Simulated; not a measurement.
**Ca2TiAlSi2O9F, one structure, two calculations**

Cell: a Materials Project structure (computed, not necessarily an observed phase), taken as it stands.

```yaml
crystal:
  lattice:
    - [5.42506, 0.00000, 0.00000]
    - [-1.47293, 5.26797, 0.00000]
    - [-1.77707, -2.40434, 6.49371]
  atoms:
    - { symbol: Ca, position: [0.17100, 0.84010, 0.75570] }
    - { symbol: Ca, position: [0.82875, 0.16149, 0.24437] }
    - { symbol: Ti, position: [0.50617, 0.49336, 0.47818] }
    - { symbol: Al, position: [0.50106, 0.49889, 0.00419] }
    - { symbol: Si, position: [0.17849, 0.81020, 0.24471] }
    - { symbol: Si, position: [0.82005, 0.19080, 0.75685] }
    - { symbol: O, position: [0.60641, 0.19692, 0.88454] }
    - { symbol: O, position: [0.18792, 0.60984, 0.38528] }
    - { symbol: O, position: [0.39038, 0.80412, 0.11470] }
    - { symbol: O, position: [0.81385, 0.39265, 0.61860] }
    - { symbol: O, position: [0.25304, 0.12005, 0.40772] }
    - { symbol: O, position: [0.13002, 0.25940, 0.90800] }
    - { symbol: O, position: [0.74372, 0.87935, 0.59865] }
    - { symbol: O, position: [0.86960, 0.74147, 0.09027] }
    - { symbol: O, position: [0.56954, 0.42894, 0.24652] }
    - { symbol: F, position: [0.43001, 0.57242, 0.76172] }
```

Sites (sets of like atoms) are named by element and the number of their first atom in this list.

First run. Method: Kohn–Sham DFT, PBE, plane waves and PAW, scalar-relativistic, 420 eV cutoff, Γ-centred 5×5×4 k-points, Fermi–Dirac smearing 0.02 eV.

```json
{"site": "Ca1", "atom": "1", "V_zz (10²¹ V/m²)": "4.99", "η": "0.19"}
{"site": "Ca2", "atom": "2", "V_zz (10²¹ V/m²)": "5.61", "η": "0.44"}
{"site": "Ti", "atom": "3", "V_zz (10²¹ V/m²)": "2.38", "η": "0.67"}
{"site": "Al", "atom": "4", "V_zz (10²¹ V/m²)": "0.64", "η": "0.84"}
{"site": "Si5", "atom": "5", "V_zz (10²¹ V/m²)": "-1.20", "η": "0.92"}
{"site": "Si6", "atom": "6", "V_zz (10²¹ V/m²)": "-1.35", "η": "0.62"}
{"site": "O8", "atom": "8", "V_zz (10²¹ V/m²)": "5.45", "η": "0.08"}
{"site": "O10", "atom": "10", "V_zz (10²¹ V/m²)": "5.30", "η": "0.05"}
{"site": "O11", "atom": "11", "V_zz (10²¹ V/m²)": "5.53", "η": "0.21"}
{"site": "O12", "atom": "12", "V_zz (10²¹ V/m²)": "6.47", "η": "0.21"}
{"site": "O13", "atom": "13", "V_zz (10²¹ V/m²)": "5.60", "η": "0.20"}
{"site": "O14", "atom": "14", "V_zz (10²¹ V/m²)": "6.54", "η": "0.25"}
{"site": "O15", "atom": "15", "V_zz (10²¹ V/m²)": "2.02", "η": "0.49"}
{"site": "F", "atom": "16", "V_zz (10²¹ V/m²)": "7.54", "η": "0.67"}
```

Second run. The same atoms and settings, except that the functional is r2SCAN and the cutoff is 500 eV.

(1) Given the first result, estimate the second.

## Answers

(1) 

| site | atom | V_zz | η | change of V_zz |
| --- | --- | --- | --- | --- |
| Ca1 | 1 | 5.15 | 0.17 | +0.16 |
| Ca2 | 2 | 5.81 | 0.43 | +0.20 |
| Ti | 3 | 2.27 | 0.66 | -0.11 |
| Al | 4 | 0.62 | 0.84 | -0.02 |
| Si5 | 5 | -1.23 | 0.93 | -0.03 |
| Si6 | 6 | -1.37 | 0.61 | -0.02 |
| O8 | 8 | 5.50 | 0.11 | +0.05 |
| O10 | 10 | 5.32 | 0.06 | +0.02 |
| O11 | 11 | 5.58 | 0.18 | +0.05 |
| O12 | 12 | 6.41 | 0.21 | -0.06 |
| O13 | 13 | 5.62 | 0.16 | +0.02 |
| O14 | 14 | 6.51 | 0.25 | -0.03 |
| O15 | 15 | 2.04 | 0.51 | +0.02 |
| F | 16 | 7.50 | 0.64 | -0.04 |

The largest change of V_zz is on Ca2, from 5.61 to 5.81. In per cent, |V_zz| changes by +3 to +4 on Ca, -4 on Ti, -3 on Al, +2 on Si, -1 to +1 on O, 0 on F (all sites that start above 0.5). The table leaves out 2 of the 16 sites, with |V_zz| up to 5.99; their tensors move by 0.10 at most along any direction. The statements above cover all sites.

For the second run: At this cell the r2SCAN pressure is -6 GPa, so with r2SCAN the cell would shrink if it were relaxed. The entry's cell may itself be off. The largest force is 0.4 eV/Å, so the atoms aren't at the calculated equilibrium and relaxing them would move these values. With these PAW files V_zz is typically within 2 to 3 % of all-electron values, but misses above 10 % occur on Al.

Run times: of two timed runs behind this (inputs of 16 atoms), the shorter took 1.8 min of wall time and the longer 3.2 min, on one thread of Arm Neoverse V1. Launch command: `dft run input.yaml --threads 1 --pin off --max-ram 2560MiB --backend cpu --events-out ev --progress --plain --runs-dir out`. The hosts were shared with other jobs. The program was a development build.
